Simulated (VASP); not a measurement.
# HBr (Cmc2_1) in VASP: a series of runs

The runs below take HBr through single point, relaxation of cell and atoms, with PBE+D3(BJ).

Program: VASP 6.6.1. These are calculated values, not measurements. Logs are shortened: lines on timing, memory, paths and dates and some standing lists are left out, and cuts for length are marked.

### 1 The crystal as given

Symmetry: Cmc2_1, No. 36, orthorhombic system. The conventional cell has a = 6.395 Å, b = 5.282 Å, c = 5.327 Å, α = 90.00°, β = 90.00°, γ = 90.00°. Around H (site symmetry m) lie 1 Br at 1.47 Å. Br (site symmetry m) has 1 H at 1.47 Å as nearest neighbours.

The cell comes from a database or a generator and needn't be the stable form of this composition.

### 2 Single point, PBE+D3(BJ)

INCAR

```
SYSTEM = HBr
PREC = Accurate ; ENCUT = 520
EDIFF = 1E-7 ; ISMEAR = 0
SIGMA = 0.02 ; LREAL = .False.
LASPH = .True. ; NELM = 100
ALGO = Normal ; ISIF = 2
LWAVE = .False. ; LCHARG = .True.
GGA = PE ; IVDW = 12
LELF = .True. ; LVHAR = .True.
NBANDS = 16
```

KPOINTS

```
Automatic mesh
0
Gamma
  6 6 4
  0 0 0
```

POSCAR

```
HBr
1.0
    3.1974881805     -2.6408232832      0.0000000000
    3.1974881805      2.6408232832      0.0000000000
    0.0000000000      0.0000000000      5.3265986123
H Br
2 2
Direct
    0.9497454219      0.0502545781      0.6880985152
    0.0502545781      0.9497454219      0.1880985152
    0.7539222328      0.2460777672      0.4909014848
    0.2460777672      0.7539222328      0.9909014848
```

Potentials or basis: VASP PAW PBE potentials, release 64 (H, Br).

The run is started by

```bash
$ cat potpaw_PBE.64/H/POTCAR potpaw_PBE.64/Br/POTCAR > POTCAR
$ mpirun -np 1 vasp_std > vasp.out
```

OUTCAR:

```text
SYSTEM = HBr
   PREC = Accurate
   ENCUT = 520
   EDIFF = 1E-7
   ISMEAR = 0
   LREAL = .False.
   LASPH = .True.
   NELM = 100
   ISIF = 2
   GGA = PE
   IVDW = 12
 IVDW          = 12

 ion  position               nearest neighbor table
   1  0.950  0.050  0.688-   3 1.47
   2  0.050  0.950  0.188-   4 1.47
   3  0.754  0.246  0.491-   1 1.47
   4  0.246  0.754  0.991-   2 1.47

  LATTYP: Found a base centered orthorhombic cell.
 ALAT       =     5.2816465664
 B/A-ratio  =     1.2107921802
 C/A-ratio  =     1.0085109909

  Lattice vectors:

 A1 = (  -3.1974881805,  -2.6408232832,   0.0000000000)
 A2 = (   3.1974881805,  -2.6408232832,   0.0000000000)
 A3 = (   0.0000000000,   0.0000000000,   5.3265986123)

Analysis of symmetry for initial positions (statically):
=====================================================================
 Subroutine PRICEL returns:
 Original cell was already a primitive cell.

 Routine SETGRP: Setting up the symmetry group for a
 base centered orthorhombic supercell.

 Subroutine GETGRP returns: Found  4 space group operations
 (whereof  2 operations were pure point group operations)
 out of a pool of  8 trial point group operations.

The static configuration has the point symmetry C_1h.
 The point group associated with its full space group is C_2v.

Analysis of symmetry for dynamics (positions and initial velocities):
=====================================================================
 Subroutine PRICEL returns:
 Original cell was already a primitive cell.

 Routine SETGRP: Setting up the symmetry group for a
 base centered orthorhombic supercell.

 Subroutine GETGRP returns: Found  4 space group operations
 (whereof  2 operations were pure point group operations)
 out of a pool of  8 trial point group operations.

The dynamic configuration has the point symmetry C_1h.
 The point group associated with its full space group is C_2v.

 Subroutine INISYM returns: Found  4 space group operations
 (whereof  2 operations are pure point group operations),
 and found     1 'primitive' translations

----------------------------------------------------------------------------------------

                                     Primitive cell

  volume of cell :      89.9556

  direct lattice vectors                    reciprocal lattice vectors
     3.197488181 -2.640823283  0.000000000     0.156372744 -0.189334895  0.000000000
     3.197488181  2.640823283  0.000000000     0.156372744  0.189334895  0.000000000
     0.000000000  0.000000000  5.326598612     0.000000000  0.000000000  0.187737067

  length of vectors
     4.147032466  4.147032466  5.326598612     0.245560863  0.245560863  0.187737067

  position of ions in fractional coordinates (direct lattice)
     0.949745422  0.050254578  0.688098515
     0.050254578  0.949745422  0.188098515
     0.753922233  0.246077767  0.490901485
     0.246077767  0.753922233  0.990901485

  ion indices of the primitive-cell ions
   primitive index   ion index
                 1           1
                 2           2
                 3           3
                 4           4

----------------------------------------------------------------------------------------

 KPOINTS: Automatic mesh

Automatic generation of k-mesh.
 Grid dimensions read from file:
 generate k-points for:    6    6    4

 Generating k-lattice:

  Cartesian coordinates                     Fractional coordinates (reciprocal lattice)
     0.026062124 -0.031555816  0.000000000     0.166666667 -0.000000000  0.000000000
     0.026062124  0.031555816  0.000000000    -0.000000000  0.166666667  0.000000000
     0.000000000  0.000000000  0.046934267     0.000000000  0.000000000  0.250000000

  Length of vectors
     0.040926811  0.040926811  0.046934267

  Shift w.r.t. Gamma in fractional coordinates (k-lattice)
     0.000000000  0.000000000  0.000000000

 Subroutine IBZKPT returns following result:
 ===========================================

 Found     39 irreducible k-points:

 Following reciprocal coordinates:
            Coordinates               Weight
  0.000000  0.000000  0.000000      1.000000
  0.166667  0.000000  0.000000      4.000000
  0.333333 -0.000000  0.000000      4.000000
  0.500000  0.000000  0.000000      2.000000
  0.166667  0.166667  0.000000      2.000000
  0.333333  0.166667  0.000000      4.000000
[... 16 lines left out ...]
  0.333333  0.333333  0.250000      4.000000
  0.500000  0.333333  0.250000      8.000000
 [... further k-points ...]
   k-points           NKPTS =     39   k-points in BZ     NKDIM =     39   number of bands    NBANDS=     16
   number of dos      NEDOS =    301   number of ions     NIONS =      4
   total plane-waves  NPLWV =  40960
   dimension x,y,z NGX =    32 NGY =   32 NGZ =   40
   dimension x,y,z NGXF=    64 NGYF=   64 NGZF=   80
   ions per type =               2   2
   NGX,Y,Z   is equivalent  to a cutoff of  12.83, 12.83, 12.48 a.u.
   NGXF,Y,Z  is equivalent  to a cutoff of  25.66, 25.66, 24.97 a.u.
 SYSTEM =  HBr
   PREC   = accura    normal or accurate (medium, high low for compatibility)
   ISTART =      0    job   : 0-new  1-cont  2-samecut
   ICHARG =      2    charge: 1-file 2-atom 10-const
   ISPIN  =      1    spin polarized calculation?
   LNONCOLLINEAR =      F non collinear calculations
   LSORBIT =      F    spin-orbit coupling
   LASPH  =      T    aspherical Exc in radial PAW
   ENCUT  =  520.0 eV  38.22 Ry    6.18 a.u.   7.71  7.71  9.90*2*pi/ulx,y,z
   NELM   =    100;   NELMIN=  2; NELMDL= -5     # of ELM steps
   EDIFF  = 0.1E-06   stopping-criterion for ELM
   LREAL  =      F    real-space projection
   EDIFFG = 0.1E-05   stopping-criterion for IOM
   NSW    =      0    number of steps for IOM
   IBRION =     -1    ionic relax: 0-MD 1-quasi-New 2-CG
   NFREE  =      0    steps in history (QN), initial steepest desc. (CG)
   ISIF   =      2    stress and relaxation
   ISYM   =      2    0-nonsym 1-usesym 2-fastsym
   POTIM  = 0.5000    time-step for ionic-motion
   TEBEG  =    0.0;   TEEND  =   0.0 temperature during run
   PSTRESS=    0.0 pullay stress
   NELECT =      16.0000    total number of electrons
   NUPDOWN=      -1.0000    fix difference up-down
   EMIN   =  10.00;   EMAX   =-10.00  energy-range for DOS
   EFERMI =   0.00;   METHOD = LEGACY
   ISMEAR =     0;   SIGMA  =   0.02  broadening in eV -4-tet -1-fermi 0-gaus
   EFERMI_NEDOS =   21; number of points for ismear=-14 and -15
   IALGO  =     38    algorithm
   IMIX   =      4    mixing-type and parameters
     AMIX     =   0.40;   BMIX     =  1.00
     AMIX_MAG =   1.60;   BMIX_MAG =  1.00
  volume/ion in A,a.u.               =      22.49       151.76
  Fermi-wavevector in a.u.,A,eV,Ry     =   0.920673  1.739820 11.532826  0.847639
  Thomas-Fermi vector in A             =   2.046005
   LORBIT       =      0    0 simple, 1 ext, 2 COOP (PROOUT), +10 PAW based schemes
   GGA     = PE    functional components
   LHFCALC =     F    Hartree Fock is set to
   AEXX    =    0.0000 exact exchange contribution
   IVDW    =    12    specifies the selected vdW correction
   LEPSILON=     F    determine dielectric tensor
   LRPA    =     F    only Hartree local field effects (RPA)
 non-spin polarized calculation
 Gauss-broadening in eV      SIGMA  =   0.02
  energy-cutoff  :      520.00
  volume of cell :       89.96
 maximum number of plane-waves:      2448
   NGX = 15   NGY = 15   NGZ = 19

 number of electron      15.9999999 magnetization

 Free energy of the ion-electron system (eV)
  ---------------------------------------------------
  ext. energy  EPLUGINS =         0.00000000
  ---------------------------------------------------
  free energy    TOTEN  =       -11.01418235 eV

  energy without entropy =      -11.01418235  energy(sigma->0) =      -11.01418235

 E-fermi :  -1.7043     XC(G=0):  -7.2622

 val. band max:       -1.8448705940   @ k =   0.0000   0.0000   0.0000
 cond. band min:       2.8906573949   @ k =   0.0000   0.0000   0.0000
 fundamental gap:      4.7355279890
 Fermi energy:        -1.7043262829

 k-point     1 :       0.0000    0.0000    0.0000
  band No.  band energies     occupation
      1     -16.0262      2.00000
      2     -15.2297      2.00000
      3      -6.6549      2.00000
      4      -5.7798      2.00000
      5      -2.3328      2.00000
      6      -2.2614      2.00000
[... 8 lines left out ...]
     15      10.3906      0.00000
     16      11.2164      0.00000

 k-point     2 :       0.1667    0.0000    0.0000
  band No.  band energies     occupation
      1     -15.9727      2.00000
      2     -15.2524      2.00000
      3      -6.6060      2.00000
      4      -5.7934      2.00000
      5      -2.5983      2.00000
      6      -2.4531      2.00000
[... 8 lines left out ...]
     15      10.2203      0.00000
     16      10.3796      0.00000

 k-point     3 :       0.3333   -0.0000    0.0000
  band No.  band energies     occupation
      1     -15.8456      2.00000
      2     -15.3178      2.00000
      3      -6.5119      2.00000
      4      -5.8087      2.00000
      5      -3.1230      2.00000
      6      -2.8394      2.00000
[... 8 lines left out ...]
     15       9.3786      0.00000
     16       9.7862      0.00000

 k-point     4 :       0.5000    0.0000    0.0000
  band No.  band energies     occupation
      1     -15.7621      2.00000
      2     -15.3703      2.00000
      3      -6.4690      2.00000
      4      -5.8067      2.00000
      5      -3.3556      2.00000
      6      -3.0308      2.00000
[... 8 lines left out ...]
     15       8.8022      0.00000
     16       9.5401      0.00000
[... 324 lines left out ...]
 k-point    22 :      -0.1667    0.1667    0.2500
  band No.  band energies     occupation
      1     -15.8078      2.00000
      2     -15.3951      2.00000
      3      -6.5276      2.00000
      4      -5.9206      2.00000
      5      -2.8908      2.00000
      6      -2.6190      2.00000
[... 8 lines left out ...]
     15      10.2140      0.00000
     16      10.8362      0.00000

 k-point    23 :       0.3333    0.3333    0.2500
  band No.  band energies     occupation
      1     -15.7412      2.00000
      2     -15.3175      2.00000
      3      -6.3302      2.00000
      4      -6.1175      2.00000
      5      -3.3741      2.00000
      6      -2.7979      2.00000
[... 8 lines left out ...]
     15      10.0067      0.00000
     16      10.5296      0.00000

 k-point    24 :       0.5000    0.3333    0.2500
  band No.  band energies     occupation
      1     -15.6860      2.00000
      2     -15.3337      2.00000
      3      -6.3902      2.00000
      4      -6.1182      2.00000
      5      -3.4932      2.00000
      6      -2.9445      2.00000
[... 8 lines left out ...]
     15      10.3155      0.00000
     16      11.3661      0.00000

 [... further k-points ...]

------------------------ aborting loop because EDIFF is reached ----------------------------------------

 Edisp (eV)   -0.44209

 E8    (eV) :    -0.1602

  FORCE on cell =-STRESS in cart. coord.  units (eV):
  Direction    XX          YY          ZZ          XY          YZ          ZX
  --------------------------------------------------------------------------------------
  -------------------------------------------------------------------------------------
  Total      -0.02049     0.01205     0.01639     0.00000     0.00000     0.00000
  in kB      -0.36494     0.21461     0.29188     0.00000     0.00000     0.00000
  external pressure =        0.05 kB  Pullay stress =        0.00 kB

 VOLUME and BASIS-vectors are now :
 -----------------------------------------------------------------------------
  energy-cutoff  :      520.00
  volume of cell :       89.96
      direct lattice vectors                 reciprocal lattice vectors
     3.197488181 -2.640823283  0.000000000     0.156372744 -0.189334895  0.000000000
     3.197488181  2.640823283  0.000000000     0.156372744  0.189334895  0.000000000
     0.000000000  0.000000000  5.326598612     0.000000000  0.000000000  0.187737067

 POSITION                                       TOTAL-FORCE (eV/Angst)
 -----------------------------------------------------------------------------------
      3.19749     -2.37540      3.66522         0.000000     -0.007262      0.004944
      3.19749      2.37540      1.00193         0.000000      0.007262      0.004944
      3.19749     -1.34113      2.61484         0.000000      0.021982     -0.004944
      3.19749      1.34113      5.27813         0.000000     -0.021982     -0.004944
 -----------------------------------------------------------------------------------
    total drift:                                0.000000      0.000000      0.000453

  FREE ENERGIE OF THE ION-ELECTRON SYSTEM (eV)
  ---------------------------------------------------
  free  energy   TOTEN  =       -11.4562746003 eV

  energy  without entropy=      -11.4562746003  energy(sigma->0) =      -11.45627460
```

Wall time 23 s (1 thread of Intel Xeon 6975P-C (Granite Rapids), shared host); peak memory 0.22 GiB.

What came out:

```
Free energy                : -11.4563 eV
Pressure                   : 0.0 GPa
Largest force              : 0.023 eV/Å
Band gap on the k mesh     : 4.74 eV, direct
Dispersion energy per atom : -0.111 eV
```

Forces on the atoms (eV/Å):
```
H    0.000 -0.007  0.005
H    0.000  0.007  0.005
Br   0.000  0.022 -0.005
Br   0.000 -0.022 -0.005
```

Levels at points of the mesh, in eV from the valence-band top:
| k point | band 6 | band 7 | band 8 | band 9 | band 10 | band 11 |
| --- | --- | --- | --- | --- | --- | --- |
| (0.00, 0.00, 0.00) | -0.42 | -0.38 | 0.00 | 4.74 | 5.66 | 6.82 |
| (0.50, 0.00, 0.00) | -1.19 | -0.52 | -0.46 | 6.60 | 7.05 | 8.79 |
| (0.50, 0.50, 0.00) | -0.83 | -0.68 | -0.45 | 5.06 | 5.26 | 6.83 |
| (0.00, 0.00, 0.50) | -0.98 | -0.20 | -0.20 | 6.94 | 6.94 | 7.87 |
| (0.50, 0.00, 0.50) | -0.87 | -0.28 | -0.28 | 5.56 | 5.56 | 8.22 |
| (0.50, 0.50, 0.50) | -1.29 | -1.16 | -1.16 | 6.59 | 6.59 | 8.82 |

[end of part 1 of 2]
